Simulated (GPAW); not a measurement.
HfS2, 3 atoms in the cell. It takes space group P-3m1 (No. 164, trigonal). The conventional cell has a = 3.640 Å, b = 3.640 Å, c = 6.056 Å, α = 90.00°, β = 90.00°, γ = 120.00°. Around Hf (site symmetry -3m) lie 6 S at 2.54 Å. S (site symmetry 3m) has 3 Hf at 2.54 Å as nearest neighbours. The cell is a database's computed one.

- Program: GPAW 26.7.0
- Task: Wannier functions
- Functional: mBEEF
- Potentials or basis: GPAW PAW data sets (gpaw-data 1.2.1)
- Cutoff: 600 eV
- Basis: pw
- k mesh: 8 × 8 × 5
- Occupations: fermi-dirac, width 0.05 eV
- Spin: no spin polarisation
- Maxiter: 100
- k mesh for the Wannier functions: 4 × 4 × 4
- Wannier start: scdm
- Wannier functional: var
- Wannier space: filled bands
- Wannier code: ASE
- Eigensolver: davidson niter=4

Potentials or basis: GPAW PAW data sets (gpaw-data 1.2.1), pw.

Command:

```bash
$ OMP_NUM_THREADS=1 python run.py
```

Hardware: 1 thread of AMD EPYC 9R45 96-Core Processor (Zen 5), on a shared host.

Q: How long does it take, and how much memory?

A: It took 4.3 min on 1 thread of AMD EPYC 9R45 96-Core Processor (Zen 5) (shared host), peak memory 0.61 GiB. Counts: scf iterations 19, plane waves 2346, bands 24, k points 40.
